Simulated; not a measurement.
The cell is an 8-atom cell of SnPbS2 (Pmc2_1) from a materials database; cell and atoms were relaxed with r2SCAN+rVV10. Space group Pmc2_1 (No. 26), orthorhombic; a = 4.056 Å, b = 4.341 Å, c = 11.473 Å in the conventional setting, 25.25 Å³ an atom. Around Sn lie 3 S at 2.56–2.65 Å; around Pb lie 6 S at 2.80–3.36 Å; around S lie 2 Sn at 2.65 Å and 2 Pb at 2.81–3.36 Å; around S lie 1 Sn at 2.56 Å and 4 Pb at 2.80–3.22 Å.

```cif
data_structure
_symmetry_space_group_name_H-M 'Pmc2_1'
_symmetry_Int_Tables_number 26
_cell_length_a 4.0559
_cell_length_b 4.3415
_cell_length_c 11.4732
_cell_angle_alpha 90.000
_cell_angle_beta 90.000
_cell_angle_gamma 90.000
_cell_volume 202.03
loop_
_atom_site_label
_atom_site_type_symbol
_atom_site_symmetry_multiplicity
_atom_site_Wyckoff_symbol
_atom_site_fract_x
_atom_site_fract_y
_atom_site_fract_z
_atom_site_occupancy
Sn1 Sn 2 b 0.50000 0.37702 0.37429 1
Pb1 Pb 2 a 0.00000 0.13659 0.61471 1
S1 S 2 a 0.00000 0.23355 0.85725 1
S2 S 2 b 0.50000 0.29527 0.15374 1
```

The questions ask for values computed with a plane-wave code on this geometry. Calculated for a static, non-magnetic cell.

Given (6×6×2 mesh): PBE gives an indirect gap of 0.77 eV, from Y to Γ–X (0.70 of the way from Γ); the least direct gap is 1.07 eV at Γ–X (0.67 of the way from Γ).

(1) How does the gap change from PBE to PBE+SOC (6×6×2)?

(2) How does the gap change from PBE to r2SCAN (6×6×2)?

(3) Estimate the gap with HSE06 on 4×4×2.

(4) Estimate the gap with PBE0 on 4×4×2.

(5) What do these levels agree on?

Results:

(1) The PBE+SOC gap is indirect, 0.44 eV (Y to Γ–X (0.67 of the way from Γ)), below the direct gap of 0.70 eV at Γ–X (0.67 of the way from Γ). The gap differs by -0.33 eV from PBE's.

(2) r2SCAN gives an indirect gap of 1.02 eV, from Y to Γ–X (0.70 of the way from Γ); the least direct gap is 1.40 eV at Γ–X (0.67 of the way from Γ). The gap differs by +0.25 eV from PBE's.

(3) With HSE06 the valence top lies at Y and the conduction bottom at Γ–X (0.70 of the way from Γ), 1.18 eV higher; the smallest vertical gap, at Γ–X (0.67 of the way from Γ), is 1.58 eV. The gap differs by +0.41 eV from PBE's.

(4) PBE0 gives an indirect gap of 1.72 eV, from Y to Γ–X (0.70 of the way from Γ); the least direct gap is 2.10 eV at Γ–X (0.70 of the way from Γ). The gap differs by +0.95 eV from PBE's.

(5) r2SCAN covers 60 % of the step from PBE to HSE06, while HSE06 needs about 10 times r2SCAN's rough cost (on a coarser mesh). For gaps to 0.1 eV, spin-orbit coupling (up to 0.372 eV on PBE's least or direct gap) has to be included. All these functionals give a gap of the same kind, indirect.

Only the levels marked +SOC include spin-orbit coupling.

Where an edge lies off the special points, it is a point of the mesh or the k point where a search put PBE's edge or least direct gap, reused for the other functionals, whose own edges may lie a little apart; PBE's own value is read along its path and can be a few hundredths of an eV high.

Cost: 7 timed runs behind this (inputs of 8 atoms) took 20 s to 3.7 min of wall time each (median 98 s), on 4 threads of Arm Neoverse V1. For example: r2SCAN single point, 20 s; PBE band structure, 27 s; r2SCAN+rVV10 relaxation, 3.3 min; HSE06 single point, 3.6 min; PBE0 single point, 3.7 min. Launch command: `dft run input.yaml --threads 4 --pin off --max-ram 5529MiB --backend cpu --events-out ev --progress --plain --runs-dir out`. This isn't a like-for-like benchmark. The hosts were shared with other jobs. The program was a development build.
